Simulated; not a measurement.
Method: DFT PBE, scalar-relativistic, plane waves, PAW. All cells share a 420 eV cutoff and Γ-centred k meshes spaced about 0.3 Å⁻¹ or finer (0.25 for metals, 2π included). No spin polarisation in the final relaxations.

All energies are static (0 K, no zero-point motion). All come from trial cells, and lower structures may exist.

Question: Which of these relaxed structures of TiB2 is the lowest in energy?
1.

Space group P6/mmm (No. 191). a = 3.032 Å, b = 3.032 Å, c = 3.224 Å, α = 90.00°, β = 90.00°, γ = 120.00°
| atom | site | symmetry | x | y | z |
| --- | --- | --- | --- | --- | --- |
| Ti | 1a | 6/mmm | 0.0000 | 0.0000 | 0.0000 |
| B | 2d | -6m2 | 0.3333 | 0.6667 | 0.5000 |

2.

Space group P4/nmm:1 (No. 129). a = 3.105 Å, b = 3.105 Å, c = 5.403 Å, α = 90.00°, β = 90.00°, γ = 90.00°
```json
{"atom": "Ti", "site": "2c", "symmetry": "4mm", "x": "0.0000", "y": "0.5000", "z": "0.6629"}
{"atom": "B", "site": "2a", "symmetry": "-4m2", "x": "0.0000", "y": "0.0000", "z": "0.0000"}
{"atom": "B", "site": "2c", "symmetry": "4mm", "x": "0.0000", "y": "0.5000", "z": "0.1955"}
```

3.

Space group R-3m:H (No. 166). a = 2.998 Å, b = 2.998 Å, c = 11.669 Å, α = 90.00°, β = 90.00°, γ = 120.00°
```
atom  site  symmetry       x       y       z
  Ti    3a       -3m  0.0000  0.0000  0.0000
   B    6c        3m  0.3333  0.6667  0.8581
```

Answer: 1. It has the AlB2 type, space group P6/mmm (No. 191); the next, 2, with the Cu2Sb type, space group P4/nmm (No. 129), lies 0.68 eV/atom higher. Counting B atoms around Ti (those within 1.25 times the shortest such distance or 1.15 times the sum of covalent radii; a plus sign parts nearer from farther groups), the lowest has Ti 12 and the next has Ti 9+1. The lowest and the next both hold B–B nets.

With atoms moved at random, P6/mmm came back. Without a clear test, and held by symmetry: P4/nmm and R-3m. The P6/mmm cell has the structure into which a cell as deposited in COD relaxes. Some structure types and database cells were kept out of the candidates from the start, so a known form may be missing.

Cost: 8 of the runs behind this (PBE cell relaxation; inputs of 3 to 6 atoms) needed 3.2 to 34 s of wall time each (median 13 s), on one thread of Arm Neoverse V1. Launch command: `dft run input.yaml --threads 1 --pin off --max-ram 2560MiB --backend cpu --events-out ev --progress --plain --runs-dir out`. The hosts were shared with other jobs. The program was a development build.
